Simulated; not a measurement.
**Levels of theory for Ca3AsBr3 (Pm-3m)**

All numbers come from an electronic-structure code. The values are computed, non-magnetic, and not measurements.

Structure: a 7-atom cell of Ca3AsBr3 (Pm-3m) from a materials database, at its r2SCAN minimum. It is cubic, Pm-3m (No. 221); conventional cell a = 5.922 Å, 29.66 Å³ an atom. Around Ca lie 2 As at 2.96 Å and 4 Br at 2.96 Å; around As lie 6 Ca at 2.96 Å; around Br lie 4 Ca at 2.96 Å.

Band edges at fixed r2SCAN geometry:
```csv
level,k mesh,gap (eV),kind,edges,least direct gap (eV),rough cost
PBE,4×4×4,1.64,direct,Γ,1.64,9 core-seconds
PBE+SOC,4×4×4,1.56,direct,Γ,1.56,30 core-seconds
r2SCAN,4×4×4,2.01,direct,Γ,2.01,9 core-seconds
HSE06,4×4×4,2.53,direct,Γ,2.53,3 core-minutes
PBE0,4×4×4,3.20,direct,Γ,3.20,3 core-minutes
```
PBE: smearing of 0.02 eV; the others have fixed occupations.
Wave cutoffs: 420 eV, 500 eV (r2SCAN).
Costs come from shared machines and give only the order; PBE's includes the band path. The runs had 4 threads of Intel(R) Xeon(R) 6975P-C (Granite Rapids), on a shared host.

HSE06 gives a direct gap of 2.53 eV at Γ. Spin-orbit coupling changes the PBE gap by -0.077 eV, to 1.56 eV; at Γ the threefold valence level splits into a fourfold and a twofold level 0.23 eV apart, the fourfold one on top.

r2SCAN covers 42 % of the step from PBE to HSE06. For gaps to 0.1 eV, spin-orbit coupling (up to 0.08 eV here) is at the margin. All these functionals give a gap of the same kind, direct.

r2SCAN (ground state on 4×4×4): ε∞: 4.53 in all directions. Born charges, averaged over directions: Ca +2.34, As -2.87, Br -1.38 e.

Only the levels marked +SOC include spin-orbit coupling.

The meshes of the hybrids are coarse, so their gaps aren't converged to the digits shown.
